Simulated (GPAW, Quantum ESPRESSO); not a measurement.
This is a calculation of SbAs for Quantum ESPRESSO 7.5. The cell is a database's computed one, not the measured one.

File pw.in:

```
&CONTROL
  calculation = 'scf'
  prefix = 'pwscf'
  outdir = './tmp'
  pseudo_dir = './pseudo'
  tprnfor = .true.
  tstress = .true.
  disk_io = 'low'
/
&SYSTEM
  ibrav = 0
  celldm(1) = 8
  nat = 2
  ntyp = 2
  ecutwfc = 45
  ecutrho = 360
  nbnd = 16
  occupations = 'smearing'
  smearing = 'fd'
  degauss = 0.00367493
/
&ELECTRONS
  conv_thr = 4d-10
  electron_maxstep = 120
  mixing_beta = 0.5
/
ATOMIC_SPECIES
Sb   121.7600 sb_pbesol_v1.4.uspp.F.UPF
As    74.9216 as_pbesol_v1.uspp.F.UPF
CELL_PARAMETERS alat
  0.4801591225063   0.2772199986412   0.8779181679182
 -0.4801591225063   0.2772199986412   0.8779181679182
  0.0000000000000  -0.5544399972588   0.8779181679182
ATOMIC_POSITIONS crystal
Sb     0.7709015900    0.7709015900    0.7709015900
As     0.2291004100    0.2291004100    0.2291004100
K_POINTS automatic
8 8 8 0 0 0
```

File pp_density.in:

```
&INPUTPP
  prefix = 'pwscf'
  outdir = './tmp'
  filplot = 'density.dat'
  plot_num = 0
/
&PLOT
  nfile = 1
  filepp(1) = 'density.dat'
  iflag = 3
  output_format = 6
  fileout = 'density.cube'
/
```

The input pp_potential.in:

```
&INPUTPP
  prefix = 'pwscf'
  outdir = './tmp'
  filplot = 'potential.dat'
  plot_num = 11
/
&PLOT
  nfile = 1
  filepp(1) = 'potential.dat'
  iflag = 3
  output_format = 6
  fileout = 'potential.cube'
/
```

Potentials or basis: GBRV 1.5 PBEsol.

Command:

```console
$ OMP_NUM_THREADS=1 mpirun -n 2 pw.x -nk 2 -in pw.in > pw.out
$ OMP_NUM_THREADS=1 mpirun -n 1 pp.x -in pp_density.in > pp_density.out
$ OMP_NUM_THREADS=1 mpirun -n 1 pp.x -in pp_potential.in > pp_potential.out
```

Q: What does the same run look like in GPAW 26.7.0 (ASE script)? Potentials or basis there: PAW data sets generated for this functional, cutoff 600 eV.

A: As run (cutoffs and basis follow the program's own potentials, and thresholds, step limits or extra output files can differ):

Contents of run.py:

```python
from ase import Atoms
from ase.dft.bandgap import bandgap
from ase.io import write
from ase.units import GPa
from gpaw import GPAW, PW, setup_paths

setup_paths.insert(0, '.')

atoms = Atoms(['Sb', 'As'],
              cell=[[2.0327141219, 1.1735880455, 3.7165943],
                    [-2.0327141219, 1.1735880455, 3.7165943],
                    [0.0, -2.3471760909, 3.7165943]],
              scaled_positions=[[0.77090159, 0.77090159, 0.77090159],
                                [0.22910041, 0.22910041, 0.22910041]],
              pbc=True)

calc = GPAW(mode=PW(600),
            xc='PBEsol',
            kpts={'size': (8, 8, 8), 'gamma': True},
            occupations={'name': 'fermi-dirac', 'width': 0.05},
            nbands=19,
            convergence={'density': 1e-05, 'energy': 1e-05},
            maxiter=150,
            txt='gpaw.txt')
atoms.calc = calc
energy = atoms.get_potential_energy()
forces = atoms.get_forces()
stress = atoms.get_stress()
calc.write('gs.gpw')
write('result.traj', atoms)
print(f'Energy: {energy:.6f} eV')
print('Forces (eV/A):')
print(forces.round(4))
print('Stress (GPa):', (stress / GPa).round(3))
print('Fermi level:', round(calc.get_fermi_level(), 4), 'eV')
print(f'Gap: {bandgap(calc)[0]:.4f} eV, direct: {bandgap(calc, direct=True)[0]:.4f} eV')
```

Potentials or basis: PAW data sets generated in the run's folder for this functional, pw.

Launch:

```console
$ gpaw-setup -f PBEsol As Sb
$ OMP_NUM_THREADS=1 python run.py
```

Both were run:

|  | Quantum ESPRESSO | GPAW |
| --- | --- | --- |
| Pressure | -1.7 GPa | -1.9 GPa |
| Largest force | 0.128 eV/Å | 0.099 eV/Å |

Pressure is positive in compression.

Wall time with 2 atoms in the input: PBEsol single point in Quantum ESPRESSO, 26 s on 2 MPI ranks of Arm Neoverse V1. Time covers all that its run computed. The hosts were shared with other jobs, which can slow a run.
